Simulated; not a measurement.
**Relaxing WC**

All numbers below come from DFT PBE, scalar-relativistic, plane waves, PAW. Settings: 420 eV cutoff, 18×18×14 k-mesh, Gaussian smearing of 0.10 eV, no spin polarisation.

What was changed in MoC: Mo → W on all its sites, cell and atoms relaxed.

Spin–orbit coupling is left out, which can shift energies with elements as heavy as these.

Input:

```yaml
crystal:
  lattice:
    - [2.922930692, 0.0, 0.0]
    - [-1.461465346, 2.5313322328, 0.0]
    - [0.0, 0.0, 2.8463403759]
  atoms:
    - { symbol: W, position: [0.0, 0.0, 0.0] }
    - { symbol: C, position: [0.3333333333, 0.6666666667, 0.5] }
basis:
  ecutwfc: 420
kpoints:
  mp_grid: { grid: [18, 18, 14] }
hamiltonian:
  xc: pbe
scf:
  occupations: { method: gaussian, width: 0.1 }
output:
  forces: true
  stress: true
  eigenvalues: true
relax:
  adjacent_minimum: "off"
  f_tol: 0.01
  max_steps: 60
  cell: { stress_tol: 0.1 }
```

F is the free energy. Steps run on the plane waves of an earlier cell, but the last one, and at times one on the way, on a freshly chosen basis, so a repeated geometry can differ a little in energy.

Steps:

```tsv
step	F − F(1) (eV)	largest force component (eV/Å)	V (Å³/atom)	P (GPa)
1	0.0000	0.000	10.530	-0.18
2	0.0000	0.000	10.517	0.19
3	0.0000	0.000	10.525	-0.02
4	0.0000	0.000	10.525	-0.02
```

Relaxed structure:

```cif
data_structure
_symmetry_space_group_name_H-M 'P 1'
_symmetry_Int_Tables_number 1
_cell_length_a 2.9218
_cell_length_b 2.9218
_cell_length_c 2.8471
_cell_angle_alpha 90.000
_cell_angle_beta 90.000
_cell_angle_gamma 120.000
_cell_volume 21.05
loop_
_atom_site_label
_atom_site_type_symbol
_atom_site_fract_x
_atom_site_fract_y
_atom_site_fract_z
_atom_site_occupancy
W1 W 0.00000 0.00000 0.00000 1
C1 C 0.33333 0.66667 0.50000 1
```

Symmetry: P-6m2, No. 187, hexagonal system. The conventional cell has a = 2.922 Å, b = 2.922 Å, c = 2.847 Å, α = 90.00°, β = 90.00°, γ = 120.00°. W (site symmetry -6m2) has 6 C at 2.21 Å as nearest neighbours. C (site symmetry -6m2) is surrounded by 6 W at 2.21 Å.

The run converged. The run took about 40 core-seconds.